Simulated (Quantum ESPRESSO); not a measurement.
# BaF2 (Frankdicksonite) (Fm-3m) in Quantum ESPRESSO: notebook, part 3 of 3

Quantum ESPRESSO 7.5. The steps go on from the part before.

### Step 5. Single point, rev-vdW-DF2, 18.67 Å³/atom

The input, pw.in:

```
&CONTROL
  calculation = 'scf'
  prefix = 'pwscf'
  outdir = './tmp'
  pseudo_dir = './pseudo'
  tprnfor = .true.
  tstress = .true.
  disk_io = 'nowf'
/
&SYSTEM
  ibrav = 0
  nat = 3
  ntyp = 2
  ecutwfc = 84
  nbnd = 19
  input_dft = 'vdw-df2-b86r'
  occupations = 'smearing'
  smearing = 'fd'
  degauss = 0.00367493
/
&ELECTRONS
  conv_thr = 6d-10
  electron_maxstep = 120
  mixing_beta = 0.5
/
ATOMIC_SPECIES
Ba   137.3270 Ba.upf
F     18.9984 F.upf
CELL_PARAMETERS angstrom
   0.0000000000    3.0367659163    3.0367659163
   3.0367659163    0.0000000000    3.0367659163
   3.0367659163    3.0367659163    0.0000000000
ATOMIC_POSITIONS crystal
Ba     0.0000000000    0.0000000000    0.0000000000
F      0.7500000000    0.7500000000    0.7500000000
F      0.2500000000    0.2500000000    0.2500000000
K_POINTS automatic
8 8 8 0 0 0
```

Potentials or basis: PseudoDojo 0.4.1 SR PBE standard.

Launch:

```bash
$ OMP_NUM_THREADS=1 pw.x -in pw.in > pw.out
```

pw.out:

```text
This program is part of the open-source Quantum ESPRESSO suite
     for quantum simulation of materials; please cite
         "P. Giannozzi et al., J. Phys.:Condens. Matter 21 395502 (2009);
         "P. Giannozzi et al., J. Phys.:Condens. Matter 29 465901 (2017);
         "P. Giannozzi et al., J. Chem. Phys. 152 154105 (2020);
     in publications or presentations arising from this work. More details at

     IMPORTANT: XC functional enforced from input :
     Exchange-correlation= VDW-DF2-B86R
                           (   1   4  26   0   2   0   0)
     Any further DFT definition will be discarded
     Please, verify this is what you really want

     Message from routine setup:
     using ibrav=0 with symmetry is DISCOURAGED, use correct ibrav instead

     G-vector sticks info
     --------------------
     sticks:   dense  smooth     PW     G-vecs:    dense   smooth      PW
     Sum        1519    1519    439                39237    39237    6183

     Using Slab Decomposition

     bravais-lattice index     =            0
     lattice parameter (alat)  =       8.1157  a.u.
     unit-cell volume          =     377.9728 (a.u.)^3
     number of atoms/cell      =            3
     number of atomic types    =            2
     number of electrons       =        24.00
     number of Kohn-Sham states=           19
     kinetic-energy cutoff     =      84.0000  Ry
     charge density cutoff     =     336.0000  Ry
     scf convergence threshold =      6.0E-10
     mixing beta               =       0.5000
     number of iterations used =            8  plain     mixing
     Exchange-correlation= VDW-DF2-B86R
                           (   1   4  26   0   2   0   0)

     celldm(1)=   8.115685  celldm(2)=   0.000000  celldm(3)=   0.000000
     celldm(4)=   0.000000  celldm(5)=   0.000000  celldm(6)=   0.000000

     crystal axes: (cart. coord. in units of alat)
               a(1) = (   0.000000   0.707107   0.707107 )
               a(2) = (   0.707107   0.000000   0.707107 )
               a(3) = (   0.707107   0.707107   0.000000 )

     reciprocal axes: (cart. coord. in units 2 pi/alat)
               b(1) = ( -0.707107  0.707107  0.707107 )
               b(2) = (  0.707107 -0.707107  0.707107 )
               b(3) = (  0.707107  0.707107 -0.707107 )

     PseudoPot. # 1 for Ba read from file:
     Ba.upf
     Pseudo is Norm-conserving + core correction, Zval = 10.0
     Generated using ONCVPSP code by D. R. Hamann
     Using radial grid of 1958 points,  6 beta functions with:
                l(1) =   0
                l(2) =   0
                l(3) =   1
                l(4) =   1
                l(5) =   2
                l(6) =   2

     PseudoPot. # 2 for F  read from file:
     F.upf
     Pseudo is Norm-conserving + core correction, Zval =  7.0
     Generated using ONCVPSP code by D. R. Hamann
     Using radial grid of  832 points,  5 beta functions with:
                l(1) =   0
                l(2) =   0
                l(3) =   1
                l(4) =   1
                l(5) =   2

     atomic species   valence    mass     pseudopotential
     Ba               10.00   137.32700     Ba( 1.00)
     F                 7.00    18.99840     F ( 1.00)

     48 Sym. Ops., with inversion, found

   Cartesian axes

     site n.     atom                  positions (alat units)
         1        Ba     tau(   1) = (   0.0000000   0.0000000   0.0000000  )
         2        F      tau(   2) = (   1.0606602   1.0606602   1.0606602  )
         3        F      tau(   3) = (   0.3535534   0.3535534   0.3535534  )

     number of k points=    29  Fermi-Dirac smearing, width (Ry)=  0.0037
                       cart. coord. in units 2pi/alat
        k(    1) = (   0.0000000   0.0000000   0.0000000), wk =   0.0039062
        k(    2) = (   0.0883883   0.0883883  -0.0883883), wk =   0.0312500
        k(    3) = (   0.1767767   0.1767767  -0.1767767), wk =   0.0312500
        k(    4) = (   0.2651650   0.2651650  -0.2651650), wk =   0.0312500
        k(    5) = (  -0.3535534  -0.3535534   0.3535534), wk =   0.0156250
        k(    6) = (   0.1767767   0.0000000   0.0000000), wk =   0.0234375
[... 21 lines left out ...]
        k(   28) = (  -0.7071068   0.1767767  -0.0000000), wk =   0.0468750
        k(   29) = (  -0.7071068   0.3535534   0.0000000), wk =   0.0234375

     Dense  grid:    39237 G-vectors     FFT dimensions: (  48,  48,  48)

     Initial potential from superposition of free atoms

     starting charge      23.9834, renormalised to      24.0000

     %%%%%%%%%%%%%%%%%%%%%%%%%%%%%%%%%%%%%%%%%%%%%%%%%%%%%%%%%%%%%%%%%%%%%%%%
     %                                                                      %
     % You are using vdW-DF, which was implemented by the Thonhauser group. %
     % Please cite the following two papers that made this development      %
     % possible and the two reviews that describe the various versions:     %
     %                                                                      %
     %   T. Thonhauser et al., PRL 115, 136402 (2015).                      %
     %   T. Thonhauser et al., PRB 76, 125112 (2007).                       %
     %   K. Berland et al., Rep. Prog. Phys. 78, 066501 (2015).             %
     %   D.C. Langreth et al., J. Phys.: Condens. Matter 21, 084203 (2009). %
     %                                                                      %
     % If you are calculating stress with vdW-DF, please also cite:         %
     %                                                                      %
     %   R. Sabatini et al., J. Phys.: Condens. Matter 24, 424209 (2012).   %
     %                                                                      %
     %%%%%%%%%%%%%%%%%%%%%%%%%%%%%%%%%%%%%%%%%%%%%%%%%%%%%%%%%%%%%%%%%%%%%%%%

     %%%%%%%%%%%%%%%%%%%%%%%%%%%%%%%%%%%%%%%%%%%%%%%%%%%%%%%%%%%%%%%%%%%%%%%%
     %                                                                      %
     %  vdW-DF NEWS:                                                        %
     %                                                                      %
     %  * vdW-DF3 is now available. DOI: 10.1021/acs.jctc.0c00471           %
     %    use with input_dft = 'vdW-DF3-opt1' or 'vdW-DF3-opt2'             %
     %                                                                      %
     %  * Unscreened and range-separated hybrid vdW-DF-cx functionals       %
     %    DOI: 10.1063/1.4986522 and 10.1088/1361-648X/ac2ad2               %
     %    use with input_dft = 'vdW-DF-cx0'    and 'vdW-DF-ahcx'            %
     %  * Unscreened and range-separated hybrid vdW-DF2-b86r functionals    %
     %    DOI: 10.1063/1.4986522 and DOI: 10.1103/PhysRevX.12.041003        %
     %    use with input_dft = 'vdW-DF2-br0' and 'vdW-DF2-ahbr'             %
     %                                                                      %
     %%%%%%%%%%%%%%%%%%%%%%%%%%%%%%%%%%%%%%%%%%%%%%%%%%%%%%%%%%%%%%%%%%%%%%%%

     Starting wfcs are   13 randomized atomic wfcs +    6 random wfcs

     Self-consistent Calculation

     iteration #  1     ecut=    84.00 Ry     beta= 0.50
     Davidson diagonalization with overlap
     ethr =  1.00E-02,  avg # of iterations =  6.2

     total energy              =    -155.30053437 Ry
     estimated scf accuracy    <       0.37023783 Ry
[... 57 lines left out ...]
     iteration # 10     ecut=    84.00 Ry     beta= 0.50
     Davidson diagonalization with overlap
     ethr =  2.86E-11,  avg # of iterations =  2.0

     End of self-consistent calculation

          k = 0.0000 0.0000 0.0000 (  4957 PWs)   bands (ev):

   -19.1654 -15.3310 -15.1560  -3.8773  -3.8773  -3.8773   1.9591   1.9591
     1.9591   3.5196   3.5196   3.5196  10.4380  13.1021  13.1021  15.6318
    15.6318  15.6318  19.0099
[... 111 lines left out ...]
   -18.7394 -15.6457 -15.5286  -4.3109  -4.2988  -3.8445   2.2301   3.0062
     3.1109   3.3293   3.3676   3.4379  11.1077  13.4299  13.8757  14.8102
    15.9747  17.7262  18.9498

          k =-0.7071 0.0000 0.0000 (  4880 PWs)   bands (ev):

   -18.7290 -15.7102 -15.4761  -4.3949  -4.3949  -3.6574   1.9436   3.2018
     3.2018   3.3719   3.3719   3.4333  10.8245  13.0483  14.7475  16.2268
    16.2268  17.0543  18.7355

          k = 0.3536 0.1768 0.0000 (  4898 PWs)   bands (ev):
[... 31 lines left out ...]
   -18.7650 -15.5684 -15.5678  -4.3302  -4.0534  -4.0391   2.4323   2.8827
     2.8972   3.2760   3.3140   3.5577  11.3375  13.4934  13.8596  14.1336
    15.9751  17.3156  18.7022

          k =-0.7071 0.1768-0.0000 (  4926 PWs)   bands (ev):

   -18.7289 -15.6771 -15.5117  -4.4081  -4.2876  -3.7662   2.0940   3.2227
     3.2253   3.2349   3.3432   3.4082  10.9568  13.2808  14.2190  15.0863
    16.2401  18.2332  18.8421

          k =-0.7071 0.3536 0.0000 (  4916 PWs)   bands (ev):

   -18.7288 -15.5957 -15.5957  -4.4212  -4.0276  -4.0276   2.2953   3.0470
     3.2582   3.2791   3.2791   3.3737  11.1197  13.7285  13.9717  13.9717
    16.2535  18.9489  18.9490

     the Fermi energy is     4.8744 ev

!    total energy              =    -155.41362353 Ry
     estimated scf accuracy    <          8.6E-11 Ry
     smearing contrib. (-TS)   =      -0.00000000 Ry
     internal energy E=F+TS    =    -155.41362353 Ry

     The total energy is F=E-TS. E is the sum of the following terms:
     one-electron contribution =     -52.30218324 Ry
     hartree contribution      =      40.68217144 Ry
     xc contribution           =     -35.82942903 Ry
     ewald contribution        =    -107.96418269 Ry

     convergence has been achieved in  10 iterations

     Forces acting on atoms (cartesian axes, Ry/au):

     atom    1 type  1   force =    -0.00000000    0.00000000    0.00000000
     atom    2 type  2   force =     0.00000000    0.00000000    0.00000000
     atom    3 type  2   force =    -0.00000000   -0.00000000   -0.00000000

     Total force =     0.000000     Total SCF correction =     0.000000

     Computing stress (Cartesian axis) and pressure

          total   stress  (Ry/bohr**3)                   (kbar)     P=       45.73
   0.00031085  -0.00000000  -0.00000000           45.73       -0.00       -0.00
  -0.00000000   0.00031085  -0.00000000           -0.00       45.73       -0.00
  -0.00000000  -0.00000000   0.00031085           -0.00       -0.00       45.73

=------------------------------------------------------------------------------=
   JOB DONE.
=------------------------------------------------------------------------------=
```

It took 1.8 min on 1 thread of Arm Neoverse V1, shared host; peak memory 0.18 GiB.

Results:

| Quantity | Value |
| --- | --- |
| Free energy | -2114.5101 eV |
| Pressure | 4.6 GPa |
| Band gap on the k mesh | 6.78 eV, indirect (least direct gap 6.92 eV) |

Caveat: the potentials were made for another functional, which shifts forces and pressure; this release of the barium file is off; spin-orbit coupling is left out, which moves the levels of the heavy elements.

### Step 6. Single point, rev-vdW-DF2, 19.07 Å³/atom

pw.in: that of step 5 with these lines changed.

```diff
@@ -29,5 +29,5 @@
 CELL_PARAMETERS angstrom
-   0.0000000000    3.0367659163    3.0367659163
-   3.0367659163    0.0000000000    3.0367659163
-   3.0367659163    3.0367659163    0.0000000000
+   0.0000000000    3.0581522964    3.0581522964
+   3.0581522964    0.0000000000    3.0581522964
+   3.0581522964    3.0581522964    0.0000000000
 ATOMIC_POSITIONS crystal
```

Potentials or basis: PseudoDojo 0.4.1 SR PBE standard.

Launch:

```bash
$ OMP_NUM_THREADS=1 pw.x -in pw.in > pw.out
```

Run time: 1.8 min. Hardware: 1 thread of Arm Neoverse V1, shared host; peak memory 0.18 GiB.

Results (log left out):

* Free energy: -2114.5381 eV
* Pressure: 3.0 GPa
* Band gap on the k mesh: 6.69 eV, indirect (least direct gap 6.81 eV)

Caveat: the potentials were made for another functional, which shifts forces and pressure; this release of the barium file is off; spin-orbit coupling is left out, which moves the levels of the heavy elements.

### Step 7. Single point, rev-vdW-DF2, 19.46 Å³/atom

pw.in: that of step 6 with these lines changed.

```diff
@@ -29,5 +29,5 @@
 CELL_PARAMETERS angstrom
-   0.0000000000    3.0581522964    3.0581522964
-   3.0581522964    0.0000000000    3.0581522964
-   3.0581522964    3.0581522964    0.0000000000
+   0.0000000000    3.0792436684    3.0792436684
+   3.0792436684    0.0000000000    3.0792436684
+   3.0792436684    3.0792436684    0.0000000000
 ATOMIC_POSITIONS crystal
```

Launch:

```bash
$ OMP_NUM_THREADS=1 pw.x -in pw.in > pw.out
```

Wall time 1.9 min (1 thread of Arm Neoverse V1, shared host); peak memory 0.19 GiB.

Results (log left out):

| Property | Result |
| --- | --- |
| Free energy | -2114.5551 eV |
| Pressure | 1.6 GPa |
| Band gap on the k mesh | 6.61 eV, indirect (least direct gap 6.71 eV) |

Caveat: the potentials were made for another functional, which shifts forces and pressure; this release of the barium file is off; spin-orbit coupling is left out, which moves the levels of the heavy elements.

### Step 8. Single point, rev-vdW-DF2, 19.86 Å³/atom

pw.in: that of step 7 with these lines changed.

```diff
@@ -29,5 +29,5 @@
 CELL_PARAMETERS angstrom
-   0.0000000000    3.0792436684    3.0792436684
-   3.0792436684    0.0000000000    3.0792436684
-   3.0792436684    3.0792436684    0.0000000000
+   0.0000000000    3.1000500000    3.1000500000
+   3.1000500000    0.0000000000    3.1000500000
+   3.1000500000    3.1000500000    0.0000000000
 ATOMIC_POSITIONS crystal
```

Launch:

```bash
$ OMP_NUM_THREADS=1 pw.x -in pw.in > pw.out
```

Run time: 1.9 min. Hardware: 1 thread of Arm Neoverse V1, shared host; peak memory 0.19 GiB.

It converged, with:

```
Free energy            : -2114.5621 eV
Pressure               : 0.3 GPa
Band gap on the k mesh : 6.52 eV, indirect (least direct gap 6.62 eV)
```

Caveat: the potentials were made for another functional, which shifts forces and pressure; this release of the barium file is off; spin-orbit coupling is left out, which moves the levels of the heavy elements.

### Step 9. Single point, rev-vdW-DF2, 20.26 Å³/atom

pw.in: that of step 8 with these lines changed.

```diff
@@ -29,5 +29,5 @@
 CELL_PARAMETERS angstrom
-   0.0000000000    3.1000500000    3.1000500000
-   3.1000500000    0.0000000000    3.1000500000
-   3.1000500000    3.1000500000    0.0000000000
+   0.0000000000    3.1205807308    3.1205807308
+   3.1205807308    0.0000000000    3.1205807308
+   3.1205807308    3.1205807308    0.0000000000
 ATOMIC_POSITIONS crystal
```

Potentials or basis: PseudoDojo 0.4.1 SR PBE standard.

Launch:

```bash
$ OMP_NUM_THREADS=1 pw.x -in pw.in > pw.out
```

Run time: 2 min. Hardware: 1 thread of Arm Neoverse V1, shared host; peak memory 0.2 GiB.

Results (log left out):

- Free energy: -2114.5603 eV
- Pressure: -0.8 GPa
- Band gap on the k mesh: 6.44 eV, indirect (least direct gap 6.52 eV)

Caveat: the potentials were made for another functional, which shifts forces and pressure; this release of the barium file is off; spin-orbit coupling is left out, which moves the levels of the heavy elements.

### Step 10. Single point, rev-vdW-DF2, 20.66 Å³/atom

pw.in: that of step 9 with these lines changed.

```diff
@@ -29,5 +29,5 @@
 CELL_PARAMETERS angstrom
-   0.0000000000    3.1205807308    3.1205807308
-   3.1205807308    0.0000000000    3.1205807308
-   3.1205807308    3.1205807308    0.0000000000
+   0.0000000000    3.1408448098    3.1408448098
+   3.1408448098    0.0000000000    3.1408448098
+   3.1408448098    3.1408448098    0.0000000000
 ATOMIC_POSITIONS crystal
```

Launch:

```bash
$ OMP_NUM_THREADS=1 pw.x -in pw.in > pw.out
```

Run time: 2 min. Hardware: 1 thread of Arm Neoverse V1, shared host; peak memory 0.2 GiB.

Results (log left out):

* Free energy: -2114.5506 eV
* Pressure: -1.8 GPa
* Band gap on the k mesh: 6.36 eV, indirect (least direct gap 6.43 eV)

Caveat: the potentials were made for another functional, which shifts forces and pressure; this release of the barium file is off; spin-orbit coupling is left out, which moves the levels of the heavy elements.

### Step 11. Single point, rev-vdW-DF2, 21.05 Å³/atom

pw.in: that of step 10 with these lines changed.

```diff
@@ -29,5 +29,5 @@
 CELL_PARAMETERS angstrom
-   0.0000000000    3.1408448098    3.1408448098
-   3.1408448098    0.0000000000    3.1408448098
-   3.1408448098    3.1408448098    0.0000000000
+   0.0000000000    3.1608507301    3.1608507301
+   3.1608507301    0.0000000000    3.1608507301
+   3.1608507301    3.1608507301    0.0000000000
 ATOMIC_POSITIONS crystal
```

Launch:

```bash
$ OMP_NUM_THREADS=1 pw.x -in pw.in > pw.out
```

Wall time 2 min (1 thread of Arm Neoverse V1, shared host); peak memory 0.2 GiB.

It converged, with:

| Property | Result |
| --- | --- |
| Free energy | -2114.5339 eV |
| Pressure | -2.7 GPa |
| Band gap on the k mesh | 6.28 eV, indirect (least direct gap 6.34 eV) |

Caveat: the potentials were made for another functional, which shifts forces and pressure; this release of the barium file is off; spin-orbit coupling is left out, which moves the levels of the heavy elements.

### Step 12. Equation of state, rev-vdW-DF2

Potentials or basis: PseudoDojo 0.4.1 SR PBE standard.

This step only gathers the single runs of the series.

What came out:

```
Equilibrium volume                      : 19.97 Å³/atom
Bulk modulus                            : 58 GPa
Pressure derivative of the bulk modulus : 4.8
```

Energy against volume, from the lowest point:
```
volume (Å³/atom)  energy (meV/atom)
          18.670              17.35
          19.067               7.99
          19.464               2.34
          19.862               0.00
          20.259               0.61
          20.656               3.84
          21.053               9.42
```

Caveat: the potentials were made for another functional, which shifts forces and pressure; this release of the barium file is off. The run has no spin-orbit coupling, so splittings on Ba are missing.

### Step 13. Overview

```csv
task,level,potentials or basis,spin,cutoff (eV),SCF threshold,gap on the mesh (eV),pressure (GPa)
band structure,PBE,PseudoDojo 0.4 FR PBE standard,"SOC, no magnetisation",1143,6e-10 Ry,6.80,1.7
band structure,PBEsol,PseudoDojo 0.4.1 SR PBEsol standard,off,1143,6e-10 Ry,6.68,-1.3
band structure,r2SCAN,SG15 PBE 1.2,off,952,1e-08 Ry,7.36,-
equation of state,rev-vdW-DF2,PseudoDojo 0.4.1 SR PBE standard,off,1143,6e-10 Ry,-,-
```

Alike in all rows: cell as given; k mesh 8 × 8 × 8; smearing fermi-dirac 0.05 eV.

Caveats: this release of the barium file is off (some runs); spin-orbit coupling is left out, which moves the levels of the heavy elements (some runs); the potentials were made for another functional, which shifts forces and pressure (some runs); some levels on the path didn't converge (some runs); with symmetry on, this program's meta-GGA energies come out too high by up to tenths of an eV an atom and by a volume-dependent amount, so energies, forces, stress and fitted or relaxed cells aren't listed (some runs).

Total energies depend on the potentials used, so only differences within one code and one set of settings carry meaning.
